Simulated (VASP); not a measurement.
# GaN: deformation potentials

GaN, P6_3mc (no. 186), 4 atoms in the cell. PBE, deformation potentials by finite strains; PAW potentials Ga_d, N (PBE set).

Step (strain; for the hydrostatic kind the relative change of volume): 0.005; Strains: hydrostatic, xx.

## Input

INCAR.step1:
```
SYSTEM = GaN
ALGO = Normal
EDIFF = 1E-8
EDIFFG = -0.001
EFERMI = MIDGAP
ENCUT = 520
GGA = PE
IBRION = 2
ISIF = 3
ISMEAR = 0
LASPH = .TRUE.
LCHARG = .FALSE.
LREAL = .FALSE.
LWAVE = .FALSE.
NELM = 100
NSW = 60
PREC = Accurate
SIGMA = 0.01
```

INCAR.step2, as INCAR.step1 but for:
```
- EDIFFG = -0.001
- IBRION = 2
- ISIF = 3
- NSW = 60
+ ISYM = 0
+ NBANDS = 26
```

INCAR.step3, as INCAR.step2 but for:
```
- ENCUT = 520
- ISYM = 0
- NBANDS = 26
+ EDIFFG = -0.001
+ ENCUT = 640
+ IBRION = 2
+ ISIF = 2
+ NSW = 40
```

INCAR.step4, as INCAR.step3 but for:
```
- EDIFFG = -0.001
- IBRION = 2
- ISIF = 2
- NSW = 40
+ ICORELEVEL = 1
+ NBANDS = 26
```

KPOINTS.step1:
```
k-points
0
Gamma
  11 11 6
```

KPOINTS.step2:
```
k-points
0
Gamma
  10 10 6
```

KPOINTS.step3:
```
Automatic mesh
0
Gamma
  11 11 6
  0 0 0
```

KPOINTS_OPT:
```
Gamma, valence top, conduction bottom
3
Reciprocal
 0.0000000000  0.0000000000  0.0000000000 1
 0.0000000000  0.0000000000  0.0000000000 1
 0.0000000000  0.0000000000  0.0000000000 1
```

POSCAR.step1:
```
GaN
1.0
    3.1800000000      0.0000000000      0.0000000000
   -1.5900000000      2.7539607840      0.0000000000
    0.0000000000      0.0000000000      5.1660000000
Ga N
2 2
Direct
    0.6666666667      0.3333333333      0.5000000000
    0.3333333333      0.6666666667      0.0000000000
    0.6666666667      0.3333333333      0.8750000000
    0.3333333333      0.6666666667      0.3750000000
```

POSCAR.step2:
```
Ga N
 1.0000000000000000
     3.2187105546797881    0.0000000000000000    0.0000000000000000
    -1.6093552773398940    2.7874851077460208    0.0000000000000000
    -0.0000000000000000    0.0000000000000000    5.2442602458735541
 Ga  N
   2   2
Direct
  0.6666666667000030  0.3333333332999970  0.4991445019026760
  0.3333333332999969  0.6666666667000030  0.9991445019026761
  0.6666666667000030  0.3333333332999970  0.8758554980973239
  0.3333333332999969  0.6666666667000030  0.3758554980973240
```

POSCAR.step3:
```
Ga N
 1.0000000000000000
     3.2133505050374427    0.0000000000000000    0.0000000000000000
    -1.6066752525187213    2.7828431685902637    0.0000000000000000
    -0.0000000000000000    0.0000000000000000    5.2355270917804058
 Ga  N
   2   2
Direct
  0.6666666667000031  0.3333333332999970  0.4991445019026760
  0.3333333332999969  0.6666666667000029  0.9991445019026760
  0.6666666667000031  0.3333333332999970  0.8758554980973239
  0.3333333332999969  0.6666666667000029  0.3758554980973240
```

POSCAR.step4:
```
Ga N
   1.00000000000000
     3.2133505050374427    0.0000000000000000    0.0000000000000000
    -1.6066752525187213    2.7828431685902637    0.0000000000000000
     0.0000000000000000    0.0000000000000000    5.2355270917804058
  Ga              N
     2     2
Direct
     0.6666666667000030    0.3333333332999970    0.4991445019026770
     0.3333333332999970    0.6666666667000030    0.9991445019026770
     0.6666666667000030    0.3333333332999970    0.8758554980973230
     0.3333333332999970    0.6666666667000030    0.3758554980973230
```

POSCAR.step5:
```
Ga N
 1.0000000000000000
     3.2240795451868549    0.0000000000000000    0.0000000000000000
    -1.6120397725934275    2.7921347899177582    0.0000000000000000
    -0.0000000000000000    0.0000000000000000    5.2530079673596459
 Ga  N
   2   2
Direct
  0.6666666667000030  0.3333333332999970  0.4991445019026761
  0.3333333332999970  0.6666666667000030  0.9991445019026761
  0.6666666667000030  0.3333333332999970  0.8758554980973240
  0.3333333332999970  0.6666666667000030  0.3758554980973240
```

POSCAR.step6:
```
Ga N
   1.00000000000000
     3.2240795451868549    0.0000000000000000    0.0000000000000000
    -1.6120397725934275    2.7921347899177582    0.0000000000000000
     0.0000000000000000    0.0000000000000000    5.2530079673596459
  Ga              N
     2     2
Direct
     0.6666666667000030    0.3333333332999970    0.4991342866006346
     0.3333333332999970    0.6666666667000030    0.9991342866006346
     0.6666666667000030    0.3333333332999970    0.8758657133993654
     0.3333333332999970    0.6666666667000030    0.3758657133993654
```

POSCAR.step7:
```
Ga N
 1.0000000000000000
     3.2026170019063893    0.0000000000000000    0.0000000000000000
    -1.6013085009531947    2.7874851077460208    0.0000000000000000
     0.0000000000000000    0.0000000000000000    5.2442602458735541
 Ga  N
   2   2
Direct
  0.6666666667000030  0.3333333332999970  0.4991445019026760
  0.3333333332999970  0.6666666667000030  0.9991445019026761
  0.6666666667000030  0.3333333332999970  0.8758554980973239
  0.3333333332999970  0.6666666667000030  0.3758554980973240
```

POSCAR.step8:
```
Ga N
   1.00000000000000
     3.2026170019063893    0.0000000000000000    0.0000000000000000
    -1.6013085009531947    2.7874851077460208    0.0000000000000000
     0.0000000000000000    0.0000000000000000    5.2442602458735541
  Ga              N
     2     2
Direct
     0.6665182426675321    0.3330364852350556    0.4993403212594452
     0.3334817573324677    0.6669635147649442    0.9993403212594451
     0.6661977994090327    0.3323955987180566    0.8756596787405549
     0.3338022005909673    0.6676044012819434    0.3756596787405548
```

POSCAR.step9:
```
Ga N
 1.0000000000000000
     3.2348041074531868    0.0000000000000000    0.0000000000000000
    -1.6174020537265934    2.7874851077460208    0.0000000000000000
     0.0000000000000000    0.0000000000000000    5.2442602458735541
 Ga  N
   2   2
Direct
  0.6666666667000029  0.3333333332999970  0.4991445019026760
  0.3333333332999969  0.6666666667000030  0.9991445019026761
  0.6666666667000029  0.3333333332999970  0.8758554980973239
  0.3333333332999969  0.6666666667000030  0.3758554980973240
```

POSCAR.step10:
```
Ga N
   1.00000000000000
     3.2348041074531868    0.0000000000000000    0.0000000000000000
    -1.6174020537265934    2.7874851077460208    0.0000000000000000
     0.0000000000000000    0.0000000000000000    5.2442602458735541
  Ga              N
     2     2
Direct
     0.6668026944185691    0.3336053887371291    0.4989519264012026
     0.3331973055814310    0.6663946112628708    0.9989519264012026
     0.6671321290672333    0.3342642580344574    0.8760480735987974
     0.3328678709327668    0.6657357419655425    0.3760480735987974
```

Commands (each step's output is kept before the next begins):
```
cat potpaw_PBE.64/Ga_d/POTCAR potpaw_PBE.64/N/POTCAR > POTCAR
cp INCAR.step1 INCAR
cp KPOINTS.step1 KPOINTS
cp POSCAR.step1 POSCAR
mpirun -np 2 vasp_std > vasp.out
cp CONTCAR POSCAR
cp INCAR.step2 INCAR
cp KPOINTS.step2 KPOINTS
cp POSCAR.step2 POSCAR
mpirun -np 2 vasp_std > vasp.out
cp INCAR.step3 INCAR
cp KPOINTS.step3 KPOINTS
cp POSCAR.step3 POSCAR
mpirun -np 2 vasp_std > vasp.out
cp INCAR.step4 INCAR
cp POSCAR.step4 POSCAR
mpirun -np 2 vasp_std > vasp.out
cp INCAR.step3 INCAR
cp POSCAR.step5 POSCAR
mpirun -np 2 vasp_std > vasp.out
cp INCAR.step4 INCAR
cp POSCAR.step6 POSCAR
mpirun -np 2 vasp_std > vasp.out
cp INCAR.step3 INCAR
cp POSCAR.step7 POSCAR
mpirun -np 2 vasp_std > vasp.out
cp INCAR.step4 INCAR
cp POSCAR.step8 POSCAR
mpirun -np 2 vasp_std > vasp.out
cp INCAR.step3 INCAR
cp POSCAR.step9 POSCAR
mpirun -np 2 vasp_std > vasp.out
cp INCAR.step4 INCAR
cp POSCAR.step10 POSCAR
mpirun -np 2 vasp_std > vasp.out
```

## Result

- Gap deformation potential per relative change of volume (eV): -6.70
- The same for the direct gap at Gamma per relative change of volume (eV): -6.70
- Gap deformation potential per strain xx, mean over the states that are equal without strain (eV): -5.00
- The same for the direct gap at Gamma per strain xx, mean over the states that are equal without strain (eV): -5.00

Shift of the valence top, mean over its states that are equal at rest, against the deepest core levels (eV):

| k point | per relative change of volume | per strain xx |
|---|---|---|
| 0.000 0.000 0.000 | 1.88 | 0.85 |

Shift of the conduction bottom, mean over its states that are equal at rest, against the deepest core levels (eV):

| k point | per relative change of volume | per strain xx |
|---|---|---|
| 0.000 0.000 0.000 | -4.83 | -4.14 |

Limits: Shifts of single edges take the deepest core levels as the reference, which a strain moves a little too.

VASP 6.6.1 took 1110 s on 2 cores (AMD EPYC 9R45 (Zen 5)), a shared host.
